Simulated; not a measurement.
Crystal: MnPt3.

```
CELL_PARAMETERS angstrom
3.90000 0.00000 0.00000
0.00000 3.90000 0.00000
0.00000 0.00000 3.90000
ATOMIC_POSITIONS crystal
Pt 0.50000 0.50000 0.00000
Pt 0.50000 0.00000 0.50000
Pt 0.00000 0.50000 0.50000
Mn 0.00000 0.00000 0.00000
```

Base run:

```yaml
Program: an electronic-structure code
Functional: PBE
Potentials_or_basis: built-in PAW
Cutoff: "420 eV (not typed: the program's choice for these potentials)"
k_mesh: 6 × 6 × 6
Occupations: fermi-dirac, width 0.05 eV
Spin: collinear spin, ferromagnetic start
Starting_moments: "[0.0, 0.0, 0.0, 8.0] μB"
Fixed_moment: 8 μB
```

Its results: pressure 20.3 GPa; site moments Pt +1.04; Mn +4.28 μB.

Question: The run is repeated on the same cell with these changes: fixed moment from 8 μB to 4 μB; moments at the start from [0.0, 0.0, 0.0, 8.0] to [0.0, 0.0, 0.0, 4.0]. What comes out?

Answer: Pressure 4.9 GPa; site moments Pt +0.08; Mn +3.75 μB.

Caveats: the total moment is fixed, so each spin has its own Fermi level; the thresholds are loose for stress.

Timing: of two timed runs behind this (PBE single point; inputs of 4 atoms), the shorter needed 3.3 s of wall time and the longer 5.4 s, on 2 threads of Arm Neoverse V2. The hosts were shared, so the times are rough. The program was a development build.
